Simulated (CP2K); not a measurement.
Runs of CP2K 2026.2 on Cd. It takes space group Fm-3m (No. 225, cubic). Conventional cell: a = 4.436 Å, b = 4.436 Å, c = 4.436 Å, α = 90.00°, β = 90.00°, γ = 90.00°. Cd (site symmetry m-3m) is surrounded by 12 Cd at 3.14 Å. This isn't the form of Cd at room conditions, which is hcp.

```tsv
level	gap on the mesh (eV)	pressure (GPa)	relaxed volume (Å³/atom)
revPBE	none	0.0	23.78
PBE	none	0.0	(a)
LDA	none	0.0	20.51
PBEsol	none	0.0	21.23
```

Alike in all rows: task relaxation of cell and atoms; potentials or basis POTENTIAL_UZH Cd GTH-PBE-q12; TZVP-MOLOPT-PBE-GTH basis; no spin polarisation; cell relaxed; k mesh 8 × 8 × 8; smearing fermi-dirac 0.05 eV.

Estimate the missing entries.

(a) 22.98.

Caveats: the basis of atomic orbitals isn't converged, which shifts pressures, moduli and gaps; the run breaks the cell's symmetry a little; the potentials were made for another functional, which shifts forces and pressure (some runs).

A k mesh can miss the band edges, and the runs leave out spin-orbit coupling on Cd.

A gap of «none» marks a metal or a gap under the smearing width.

Wall times: PBE cell relaxation, 2.1 min; PBEsol cell relaxation, 2.1 min; revPBE cell relaxation, 2.3 min; LDA cell relaxation, 2.8 min. They ran on one thread of Intel Xeon Platinum 8488C (Sapphire Rapids). This isn't a like-for-like benchmark. The hosts were shared with other jobs.
